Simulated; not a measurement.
One structure type, 3 elements: GeI2, MgI2, CdI2

Method: Kohn–Sham DFT, PBE, plane waves and PAW, scalar-relativistic, 420 eV cutoff. The cells come from the COD, with the atoms relaxed (PBE, cell held). Calculated pressures reach 3 GPa in size in them. Spin–orbit coupling is left out. All compounds take space group P-3m1 with the same Wyckoff sites and nearly the same cell shape, and differ in the element M (Ge, Mg, Cd). Sites are named by their Wyckoff letter. V_zz in 10²¹ V/m².

```json
{"M": "Ge", "compound": "GeI2", "source": "COD, relaxed", "cell edges (Å)": "4.130, 6.790", "first shell of I on d": "3 Ge at 2.98 Å", "I on d: V_zz (η)": "4.65 (0.00)", "M on a: V_zz (η)": "0.31 (0.00)"}
{"M": "Mg", "compound": "MgI2", "source": "COD, relaxed", "cell edges (Å)": "4.154, 6.862", "first shell of I on d": "3 Mg at 2.92 Å", "I on d: V_zz (η)": "-4.67 (0.00)", "M on a: V_zz (η)": "<0.005 (–)"}
{"M": "Cd", "compound": "CdI2", "source": "COD, relaxed", "cell edges (Å)": "4.244, 6.859", "first shell of I on d": "3 Cd at 3.00 Å", "I on d: V_zz (η)": "?", "M on a: V_zz (η)": "?"}
```

Question: Estimate the values withheld for CdI2.

Answer: I on d: -4.25 (0.00); Cd on a: -0.097 (0.00).

Timing: 3 timed runs behind this (inputs of 3 atoms) took 9.2 to 20 s of wall time each, on one thread of Arm Neoverse V2 or Intel Xeon Platinum 8375C (Ice Lake), where recorded. Launch command: `dft run input.yaml --threads 1 --pin off --max-ram 3072MiB --backend cpu --events-out ev --progress --plain --runs-dir out`. Some hosts were shared, so the times are rough. The program was a development build.
